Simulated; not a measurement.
## YSF — electric field gradients

The cell is a structure deposited in the COD.

```cif
data_YSF
_symmetry_space_group_name_H-M 'P6_3/mmc'
_symmetry_Int_Tables_number 194
_cell_length_a 4.0620
_cell_length_b 4.0620
_cell_length_c 16.6930
_cell_angle_alpha 90.000
_cell_angle_beta 90.000
_cell_angle_gamma 120.000
loop_
_atom_site_label
_atom_site_type_symbol
_atom_site_symmetry_multiplicity
_atom_site_Wyckoff_symbol
_atom_site_fract_x
_atom_site_fract_y
_atom_site_fract_z
Y1 Y 2 a 0.0000 0.0000 0.0000
Y3 Y 2 c 0.3333 0.6667 0.2500
S S 4 f 0.3333 0.6667 0.0852
F9 F 2 b 0.0000 0.0000 0.2500
F11 F 2 d 0.3333 0.6667 0.7500
```

One atom of each set is listed.

All values are calculated (DFT, PBE, plane waves and PAW, scalar-relativistic, 420 eV cutoff, Γ-centred 6×6×2 k-points, Fermi–Dirac smearing 0.02 eV), not measured.

C_Q = eQV_zz/h, which is 24.18 MHz for Q = 1 b and V_zz = 10²¹ V/m²; η = (V_xx − V_yy)/V_zz.

³³S: I = 3/2, Q = -69.40 mb. Q values from Pyykkö, Mol. Phys. 116, 1328 (2018).

**Question.** What field gradients does the calculation give at each kind of site?

**Answer.** 

```tsv
site	atoms	first shell	V_xx, V_yy, V_zz (10²¹ V/m²)	η	C_Q (MHz)
Y1	2	6 S at 2.74 Å	-1.34, -1.34, 2.69	0.00	–
Y3	2	6 F at 2.35 Å, 2 S at 2.75 Å	-2.39, -2.39, 4.77	0.00	–
S	4	4 Y at 2.74–2.75 Å	-0.47, -0.47, 0.95	0.00	-1.59
F9	2	3 Y at 2.35 Å	0.63, 0.63, -1.27	0.00	–
F11	2	3 Y at 2.35 Å	0.68, 0.68, -1.36	0.00	–
```

An axis of threefold or higher order runs through Y1, Y3, S, F9 and F11, so V_zz lies along it and η is zero.

Y, F have no stable isotope with a ground-state quadrupole moment in the table, so no C_Q is given.

Without spin–orbit coupling (the program notes it for Y) the gradients can shift by some per cent, and by up to a factor of two, as the program warns.

The run took 19 s of wall time (19 s of CPU time) and 0.57 GiB at its peak, on 1 thread of Arm Neoverse V1 (aarch64; 8 cores open to the job, memory cap 2.5 GiB, no GPU), a shared host with a load of 0.7 a core.
